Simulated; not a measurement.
Crystal: CuO.

```
Cu O
1.0
    -2.34185    1.71130    0.00000
     0.85003    0.00000   -5.05787
    -2.34185   -5.13390    0.00000
Cu O
4 4
Direct
  0.24800 0.00060 0.24330
  0.74800 0.00060 0.74330
  0.99800 0.50060 0.49330
  0.49800 0.50060 0.99330
  0.70720 0.75060 0.28410
  0.20720 0.75060 0.78410
  0.78880 0.25060 0.20250
  0.30482 0.24579 0.75612
```

```yaml
Program: an electronic-structure code
Task: relaxation of cell and atoms
Functional: PBE
Potentials_or_basis: built-in PAW
Cutoff: "420 eV (not typed: the program's choice for these potentials)"
k_mesh: 9 × 5 × 5
Occupations: fermi-dirac, width 0.05 eV
Spin: no spin polarisation
Hubbard_terms: Cu d U = 4.5 eV
```

At the start: volume 10.13 Å³/atom.

Task: Where does the relaxation end?

Result: It ends after 22 steps and the volume is 11.39 Å³/atom (+12.4 %); space group P4_2/mmc (No. 131, to 0.05 Å).

Step by step:
| step | energy change (eV) | largest force (eV/Å) | volume (Å³) |
| --- | --- | --- | --- |
| 1 | 0.0000 | 2.7362 | 81.08 |
| 2 | -0.3027 | 1.8007 | 84.48 |
| 3 | -0.5110 | 0.3741 | 87.87 |
| 4 | -0.5410 | 0.0132 | 87.83 |
| 5 | -0.5406 | 0.0055 | 88.19 |
| 6 | -0.5412 | 0.0036 | 88.11 |
| 7 | -0.6232 | 0.0036 | 88.11 |
| 8 | -0.6582 | 0.0027 | 89.79 |
| 9 | -0.6605 | 0.0282 | 90.70 |
| 10 | -0.6631 | 0.0054 | 90.36 |
| 11 | -0.6629 | 0.0020 | 90.41 |
| 12 | -0.6917 | 0.0028 | 90.41 |
| 13 | -0.7006 | 0.0209 | 90.78 |
| 14 | -0.7008 | 0.0096 | 91.01 |
| 15 | -0.7010 | 0.0052 | 90.97 |
| 16 | -0.7076 | 0.0052 | 90.97 |
| 17 | -0.7091 | 0.0178 | 91.08 |
| 18 | -0.7091 | 0.0024 | 91.09 |
| 19 | -0.7102 | 0.0025 | 91.09 |
| 20 | -0.7105 | 0.0099 | 91.11 |
| 21 | -0.7105 | 0.0004 | 91.11 |
| 22 | -0.7109 | 0.0004 | 91.11 |

Final structure:
```cif
data_structure
_symmetry_space_group_name_H-M 'P 1'
_symmetry_Int_Tables_number 1
_cell_length_a 2.9674
_cell_length_b 5.1722
_cell_length_c 6.6169
_cell_angle_alpha 90.003
_cell_angle_beta 116.212
_cell_angle_gamma 90.014
_cell_volume 91.11
loop_
_atom_site_label
_atom_site_type_symbol
_atom_site_fract_x
_atom_site_fract_y
_atom_site_fract_z
_atom_site_occupancy
Cu1 Cu 0.25001 0.00000 0.25001 1
Cu2 Cu 0.75001 0.00000 0.75001 1
Cu3 Cu 0.99999 0.50000 0.50000 1
Cu4 Cu 0.49999 0.50000 0.00000 1
O1 O 0.74993 0.74973 0.25003 1
O2 O 0.24994 0.74973 0.75003 1
O3 O 0.75006 0.25027 0.24996 1
O4 O 0.25007 0.25027 0.74996 1
```

Caveat: the plane-wave basis is chosen anew once the cell has moved, so the energies of steps on either side of that aren't comparable; the pressure holds a Pulay correction of +0.6 GPa for the finite cutoff; the volume moved by +12 % from the deposited cell, more than functionals usually miss; the run has no spin polarisation; U without spin polarisation on a metal has little footing.

Run time: the PBE+U cell relaxation behind this (8 atoms in its input) took 8.3 min on 4 threads of Arm Neoverse V2, with a peak memory of 0.96 GiB. Launch command: `dft run input.yaml --threads 4 --pin off --max-ram 11264MiB --backend cpu --events-out ev --progress --plain --runs-dir out`. The host was shared, and the program was a development build.
